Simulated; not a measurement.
Convergence of Mo₂N with the occupation rule

All numbers below come from DFT PBEsol, scalar-relativistic, plane waves, PAW.

```
Mo N
1.0
     1.44078    0.83184    5.00210
    -1.44078    0.83184    5.00210
     0.00000   -1.66367    5.00210
Mo N
2 1
Direct
  0.24289 0.24289 0.24289
  0.75711 0.75711 0.75711
  0.00000 0.00000 0.00000
```

* plane-wave cutoff: 420 eV
* Γ-centred k-mesh: 18×18×18
* spin treatment: unpolarised

The atoms stay fixed while the occupation rule is varied. ΔE is the energy extrapolated to zero smearing, less that of the reference run (18×18×18 Γ-centred mesh, Gaussian smearing 0.1 eV). The cell isn't necessarily relaxed at this level. Pressure is positive in compression.

| rule, width (eV) | ΔE (meV/atom) | ΔF, free energy (meV/atom) | P (GPa) | largest change of a force component (eV/Å) |
| --- | --- | --- | --- | --- |
| Gaussian 0.1 | 0.00 | 0.00 | -6.99 | 0.000 |
| Gaussian 0.02 | 0.01 | 1.44 | -7.02 | 0.012 |
| Gaussian 0.3 | -0.04 | -11.7 | -6.83 | 0.019 |
| Fermi–Dirac 0.05 | -0.02 | -0.96 | -6.98 | 0.000 |
| Fermi–Dirac 0.1 | -0.04 | -8.22 | -6.88 | 0.012 |
| Fermi–Dirac 0.3 | 1.96 | -87.8 | -5.59 | 0.132 |
| Fermi–Dirac 0.5 | 11.1 | -255 | -2.52 | 0.154 |
| Methfessel–Paxton 0.02 | 0.01 | 1.51 | -7.03 | 0.014 |
| Methfessel–Paxton 0.05 | 0.00 | 1.50 | -7.02 | 0.011 |
| Methfessel–Paxton 0.1 | 0.01 | 1.50 | -7.02 | 0.003 |
| cold 0.01 | 0.01 | 1.51 | -7.02 | 0.014 |
| cold 0.1 | 0.04 | 1.53 | -7.02 | 0.002 |
| tetrahedron | -0.21 | 1.29 | -6.99 | 0.006 |

1 further run of this set didn't finish or converge.

Timing: 12 timed runs behind this (PBEsol single point; inputs of 3 atoms) needed 12 to 16 s of wall time each (median 12 s), on one thread of Intel Xeon Platinum 8488C (Sapphire Rapids). Launch command: `dft run input.yaml --threads 1 --pin off --max-ram 2560MiB --backend cpu --events-out ev --progress --plain --runs-dir out`. The hosts were shared, and the program was a development build.
